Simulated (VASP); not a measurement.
DyBi:

```xyz
2
Lattice="0.0000 3.1547 3.1547 3.1547 0.0000 3.1547 3.1547 3.1547 0.0000" Properties=species:S:1:pos:R:3 pbc="T T T"
Bi    0.0000    0.0000    0.0000
Dy    3.1547    3.1547    3.1547
```

The cell is a database's computed one.

```yaml
Program: VASP 6.6.1
Task: single point
Functional: PBE
Potentials_or_basis: VASP PAW PBE potentials, release 64 (Bi_d, Dy)
Cutoff: 520 eV
k_mesh: 7 × 7 × 7
Occupations: fermi-dirac, width 0.05 eV
Spin: collinear spin, ferromagnetic start
Starting_moments: "[0.0, 5.0] μB"
```

On this cell: pressure 2.4 GPa; largest force zero by symmetry; net moment 4.74 μB per cell; site moments Bi -0.00; Dy +4.61 μB; band gap on the k mesh none (metal or under the smearing width).

The same run follows on a disturbed copy (atoms moved at random, drawn with an rms of 0.05 Å):

```xyz
2
Lattice="0.0000 3.1547 3.1547 3.1547 0.0000 3.1547 3.1547 3.1547 0.0000" Properties=species:S:1:pos:R:3 pbc="T T T"
Bi    0.0066    0.0191   -0.0047
Dy    3.1822    3.1370    3.1716
```

Question: What changes?

Answer: The energy (extrapolated to zero smearing) moves by -4.4 meV/atom; pressure 2.4 GPa; largest force 0.219 eV/Å; net moment 4.74 μB per cell; site moments Bi -0.01; Dy +4.62 μB; band gap on the k mesh none (metal or under the smearing width).

Forces on the atoms (eV/Å):
```
Bi   0.096 -0.170  0.099
Dy  -0.096  0.170 -0.099
```

Stress tensor (GPa, compression positive):
```
2.31 0.02 0.00
0.02 2.40 0.02
0.00 0.02 2.59
```

The energy falls, though the first cell shows no forces: that form is unstable against this distortion, unless noise or another electronic state is at work.

Caveats: the magnetic or orbital state may not be the lowest; spin-orbit coupling is left out, which moves the levels of the heavy elements; without U or exact exchange the f levels are misplaced, which can close gaps and shift moments and volumes.

Time and hardware: of two timed runs behind this (PBE single point; inputs of 2 atoms), the shorter took 2.4 min of wall time and the longer 27 min, on one MPI rank of Intel Xeon Platinum 8488C (Sapphire Rapids). Launch command: `mpirun -np 1 vasp_std > vasp.out`. The hosts were shared with other jobs, which can slow a run.
